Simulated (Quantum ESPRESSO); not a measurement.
The system is AlP.

```
P Al
1.0
     0.00000    2.72550    2.72550
     2.72550    0.00000    2.72550
     2.72550    2.72550    0.00000
P Al
1 1
Direct
  0.75000 0.75000 0.75000
  0.00000 0.00000 0.00000
```

- Program: Quantum ESPRESSO 7.5
- Task: phonons
- Functional: PBEsol
- Potentials or basis: PseudoDojo 0.4.1 SR PBEsol standard
- Cutoff: 599 eV
- Density cutoff: 2395 eV
- k mesh: 6 × 6 × 6, shifted
- Occupations: fermi-dirac, width 0.05 eV
- Spin: no spin polarisation
- Mixing beta: 0.5
- Most SCF iterations: 120
- SCF threshold: 4e-10 Ry

The cell and the atoms were relaxed first, to 20.45 Å³/atom (a = 3.867 Å, b = 3.867 Å, c = 3.867 Å, α = 60.00°, β = 60.00°, γ = 60.00°), and the response was taken there.

The first run showed a gap, so the response started from a second, tighter run with fixed occupations.

Task: Which optical modes does the crystal have at the zone centre, and which show in infrared and Raman spectra?

Result: The optical modes are T2. Infrared active: T2. Raman active: T2.

Optical modes at Γ, degenerate ones joined, polar ones without the macroscopic field:
```
cm⁻¹  components  symmetry     active in  IR intensity, summed ((D/Å)²/amu)
 436           3        T2  IR and Raman                              23.48
```

Zone-centre frequencies without and with the macroscopic field along z (cm⁻¹):
|  | optical modes in rising order |
| --- | --- |
| without | 436 436 436 |
| with the field | 436 436 489 |

Born effective charge tensors (e):
atom 1, P
```
-2.21  0.00  0.00
 0.00 -2.21  0.00
 0.00  0.00 -2.21
```
atom 2, Al
```
2.21 0.00 0.00
0.00 2.21 0.00
0.00 0.00 2.21
```

Time and hardware: the PBEsol phonon run behind this needed 64 s of wall time on one thread of Arm Neoverse V1. The host was shared, so the time is rough.
